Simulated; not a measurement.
# MgTeH₁₂O₉: Electric field gradients

The cell is a Materials Project structure (computed, not necessarily an observed phase), taken as it stands.

```
Mg Te H O
1.0
     4.52374    2.61179    3.01147
    -4.52374    2.61179    3.01147
     0.00000   -5.22357    3.01147
Mg Te H O
1 1 12 9
Direct
  0.99347 0.99347 0.99347
  0.46173 0.46173 0.46173
  0.18565 0.61539 0.82636
  0.61539 0.82636 0.18565
  0.82636 0.18565 0.61539
  0.92713 0.57891 0.72003
  0.57891 0.72003 0.92713
  0.72003 0.92713 0.57891
  0.87260 0.36203 0.26280
  0.36203 0.26280 0.87260
  0.26280 0.87260 0.36203
  0.96246 0.45202 0.04280
  0.45202 0.04280 0.96246
  0.04280 0.96246 0.45202
  0.03486 0.65697 0.85883
  0.65697 0.85883 0.03486
  0.85883 0.03486 0.65697
  0.93712 0.31742 0.12048
  0.31742 0.12048 0.93712
  0.12048 0.93712 0.31742
  0.76950 0.41756 0.50580
  0.41756 0.50580 0.76950
  0.50580 0.76950 0.41756
```

Sites (sets of like atoms) are named by element and the number of their first atom in this list.

The numbers come from a DFT calculation (r2SCAN, plane waves and PAW, scalar-relativistic, 500 eV cutoff, Γ-centred 4×4×4 k-points, Fermi–Dirac smearing 0.02 eV).

V_zz is the principal component of the electric field gradient with the largest magnitude, η = (V_xx − V_yy)/V_zz and C_Q = eQV_zz/h. Directions are in the Cartesian axes of the cell vectors above, for the atom listed; none is given where the gradient is under 0.02 or η is above 0.95.

Task: What field gradients does the calculation give at each kind of site?

Result: 

```
site  first atom                                             first shell  V_zz (10²¹ V/m²)     η  direction of V_zz (x, y, z)
  Mg           1                                      6 O at 2.09–2.15 Å             -0.12  0.00               0.00 0.00 1.00
  Te           2                                           3 O at 1.90 Å             -43.2  0.00               0.00 0.00 1.00
  H3           3                       1 O at 1.01 Å; also 1 O at 1.67 Å              2.53  0.14               0.85 0.45 0.27
  H6           6                       1 O at 1.02 Å; also 1 O at 1.63 Å              2.33  0.16              0.17 -0.23 0.96
  H9           9                       1 O at 1.01 Å; also 1 O at 1.67 Å              2.57  0.15              0.49 0.80 -0.36
 H12          12                       1 O at 0.99 Å; also 1 O at 1.81 Å              3.09  0.14              -0.50 0.83 0.25
 O15          15  2 H at 1.01–1.02 Å, 1 Mg at 2.15 Å; also 1 H at 1.81 Å            -11.41  0.77              -0.48 0.84 0.25
 O18          18                      2 H at 0.99–1.01 Å, 1 Mg at 2.09 Å            -13.78  0.73               0.54 0.06 0.84
 O21          21                 1 Te at 1.90 Å; also 3 H at 1.63–1.67 Å             10.57  0.09               0.82 0.22 0.52
```

An axis of threefold or higher order runs through Mg and Te, so V_zz lies along it and η is zero. At H3, H6, H9 and H12 V_zz points along its bond to O (within 3°) in each case. At O18 V_zz stands upright on the plane through its three neighbours (within 1°). At O21 V_zz points along its bond to Te (within 3°).

The largest force is 0.9 eV/Å, so the atoms aren't at the calculated equilibrium and relaxing them would move these values. Without spin–orbit coupling the gradients at and beside Te can be off by some per cent, at some sites by more. The lattice is static: at room temperature water may turn and average the couplings of its hydrogen.

Hardware: 1 thread of Arm Neoverse V2 (aarch64; 8 cores open to the job, memory cap 2.5 GiB, no GPU), a shared host with a load of 0.8 a core. Wall time 66 s, CPU time 66 s, peak memory 0.82 GiB.
